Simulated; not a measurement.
**K vacancy in KNbO3**

Theory: DFT PBE, scalar-relativistic, plane waves, PAW. Run with 420 eV cutoff, 2×2×2 k-mesh, Gaussian smearing of 0.01 eV, collinear spin.

Host crystal, relaxed:

```cif
data_structure
_symmetry_space_group_name_H-M 'P 1'
_symmetry_Int_Tables_number 1
_cell_length_a 3.9931
_cell_length_b 3.9931
_cell_length_c 4.2206
_cell_angle_alpha 90.000
_cell_angle_beta 90.000
_cell_angle_gamma 90.000
_cell_volume 67.30
loop_
_atom_site_label
_atom_site_type_symbol
_atom_site_fract_x
_atom_site_fract_y
_atom_site_fract_z
_atom_site_occupancy
K1 K 0.50000 0.50000 0.50650 1
Nb1 Nb 0.00000 0.00000 0.02429 1
O1 O 0.50000 0.00000 0.97260 1
O2 O 0.00000 0.50000 0.97260 1
O3 O 0.00000 0.00000 0.45881 1
```

Supercell of 40 atoms, rows in host cell vectors: 0 0 -2; 2 0 -1; 0 -2 -1. Atoms relax at the host's cell, keeping the symmetry that the supercell leaves at the site. The cell is small, so energies carry finite-size errors of tenths of an eV. The host's Kohn–Sham gap is 1.59 eV. Atoms are taken from and returned to the elements' standard states.

Defect: K vacancy set at (0.500, 0.500, 0.507) of the host cell. Before relaxation its nearest neighbours are 4 O at 2.80 Å, 4 O at 2.83 Å.

| charge | E_f at the valence band top (eV) | moment (μB) | largest move (Å) | atoms near the site |
| --- | --- | --- | --- | --- |
| 0 | 4.18 | 0.50 | 0.04 | 4 O at 2.82 Å, 4 O at 2.86 Å |

Fractional moments come from partly filled bands of the small cell.

Cost: 5 of the runs behind this took 4.4 s to 3.5 min of wall time each (median 4.8 s), on 1 to 4 threads of Arm Neoverse V1 or Intel Xeon 6975P-C (Granite Rapids), where recorded. Of these: PBE single point (40 atoms), 4.4 s on 4 threads; PBE relaxation (39 atoms), 3.5 min on 4 threads. This isn't a like-for-like benchmark. Some machines were shared, so the times are rough. The program was a development build.
